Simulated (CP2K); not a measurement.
Crystal: GeSe.

```
Se Ge
1.0
    10.79000    0.00000    0.00000
     0.00000    3.82000    0.00000
     0.00000    0.00000    4.38000
Se Ge
4 4
Direct
  0.14800 0.25000 0.50300
  0.64800 0.25000 0.99700
  0.35200 0.75000 0.00300
  0.85200 0.75000 0.49700
  0.87900 0.25000 0.10600
  0.37900 0.25000 0.39400
  0.62100 0.75000 0.60600
  0.12100 0.75000 0.89400
```

Program: CP2K 2026.2. Alike in all runs: task single point; potentials or basis POTENTIAL_UZH Se GTH-PBE-q6, Ge GTH-PBE-q4; DZVP-MOLOPT-PBE-GTH basis; no spin polarisation; cell as given; k mesh 2 × 5 × 5; smearing fermi-dirac 0.05 eV.

Problem. Order these runs on this cell by their pressure, lowest first.
A. level RPBE+D4
B. level RPBE+D3; D3 from the s-dftd3 library (D3_REFERENCE_CODE) yes
C. level RPBE+D3(BJ); D3 from the s-dftd3 library (D3_REFERENCE_CODE) yes

Solution. A (-0.6 GPa), C (2.0 GPa), B (5.9 GPa).

Caveats: the potentials were made for another functional, which shifts forces and pressure; the basis of atomic orbitals isn't converged, which shifts pressures, moduli and gaps.

Wall-clock times with 8 atoms in the input: RPBE+D3(BJ) single point, 17 s; RPBE+D3 single point, 17 s; RPBE+D4 single point, 17 s. They ran on one thread of Arm Neoverse V2. The times give a sense of scale, and aren't a controlled comparison. The hosts were shared with other jobs, which can slow a run.
